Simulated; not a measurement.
Na2CdCl4: do the settings matter for the field gradients?

Cell: a Materials Project structure (computed, not necessarily an observed phase), atoms as given.

```cif
data_Na2CdCl4
_symmetry_space_group_name_H-M 'Pbam'
_symmetry_Int_Tables_number 55
_cell_length_a 7.0048
_cell_length_b 11.9426
_cell_length_c 3.9302
_cell_angle_alpha 90.000
_cell_angle_beta 90.000
_cell_angle_gamma 90.000
loop_
_atom_site_label
_atom_site_type_symbol
_atom_site_symmetry_multiplicity
_atom_site_Wyckoff_symbol
_atom_site_fract_x
_atom_site_fract_y
_atom_site_fract_z
Na Na 4 h 0.0880 0.6835 0.5000
Cd Cd 2 a 0.5000 0.5000 0.0000
Cl7 Cl 4 h 0.7480 0.5438 0.5000
Cl9 Cl 4 g 0.1259 0.2044 0.0000
```

One atom of each set is listed.

Reference run. All values are calculated (DFT, PBE, plane waves and PAW, scalar-relativistic, 420 eV cutoff, Γ-centred 4×3×7 k-points, Fermi–Dirac smearing 0.02 eV), not measured.

Task: The input is changed as follows: `hamiltonian.xc`: pbe → pbesol; `kpoints.mp_grid.shift`: not typed → [0.5, 0.5, 0.5]. What happens to V_zz (10²¹ V/m²) and η?

Result: 

| site | V_zz reference | η reference | V_zz changed | η changed |
| --- | --- | --- | --- | --- |
| Na | 0.41 | 0.81 | 0.38 | 0.83 |
| Cd | -3.70 | 0.62 | -3.64 | 0.63 |
| Cl7 | -6.14 | 0.25 | -6.24 | 0.26 |
| Cl9 | 5.67 | 0.03 | 5.84 | 0.04 |

The largest change of V_zz is on Cl9, from 5.67 to 5.84. In per cent, |V_zz| changes by -2 on Cd, +2 to +3 on Cl (all sites that start above 0.5). SCF iterations: 6 and 7.

On the reference run: Without spin–orbit coupling (the program notes it for Cd) the gradients can shift by some per cent, and by up to a factor of two, as the program warns.

Of two timed runs behind this (inputs of 14 atoms), the shorter took 35 s of wall time and the longer 52 s, on one thread of Arm Neoverse V1. Launch command: `dft run input.yaml --threads 1 --pin off --max-ram 2560MiB --backend cpu --events-out ev --progress --plain --runs-dir out`. The hosts were shared, and the program was a development build.
